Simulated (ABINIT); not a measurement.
Here is an ABINIT 10.8.3 (patched build) calculation.

The input run.abi:

```
# Pseudopotentials
pp_dirpath "./"
pseudos "Si.GGA_PBE-JTH.xml, C.GGA_PBE-JTH.xml"

# Structure
acell 3*1.0
rprim
     0.0000000000     4.1177132256     4.1177132256
     4.1177132256     0.0000000000     4.1177132256
     4.1177132256     4.1177132256     0.0000000000
ntypat 2
znucl 14 6
natom 2
typat 1 2
xred
     0.0000000000     0.0000000000     0.0000000000
     0.7500000000     0.7500000000     0.7500000000

# Plane-wave basis
ecut 653.073270 eV
pawecutdg 46.0

# k points
kptopt 1
ngkpt 8 8 8
nshiftk 1
shiftk 0.0 0.0 0.0

# Exchange and correlation
ixc -497498
usekden 1
pawxcdev 0

# Bands and occupations
nband 8
occopt 3
tsmear 0.05 eV

# SCF cycle
nstep 100
tolvrs 1.0e-7

# Output
iomode 3
prtwf 0
prtden 0
prteig 0
prtebands 0
enunit 1
```

Potentials or basis: JTH PAW PBE v2.0.

Launch:

```console
$ abinit run.abi > log 2>&1
```

**Question.** What does it give for the band gap on the k mesh?

**Answer.** 1.69 eV, indirect (least direct gap 5.03 eV).

**Question.** Estimate the pressure.

**Answer.** 1.5 GPa.

Caveat: the PAW data sets were made with another functional, which shifts forces and pressure a little.

**Measured values to compare with.**

From “Insight into the structural, elastic and electronic properties of a new orthorhombic 6O-SiC polytype”, 2020, pmc:7200658, for a bulk crystal of SiC: band gap 2.4 eV (indirect).

Against the measured gap of SiC, 2.4 eV (indirect; quoted in “Insight into the structural, elastic and electronic properties of a new orthorhombic 6O-SiC polytype”, 2020, pmc:7200658), the calculated 1.69 eV is off by -0.71 eV. The value is that of r2SCAN on a finite k mesh, which can miss the band edges, without temperature or zero-point motion.

Run time: the r2SCAN single point behind this (2 atoms in its input) took 27 s of wall time on one thread of Arm Neoverse V1. The host was shared with other jobs.
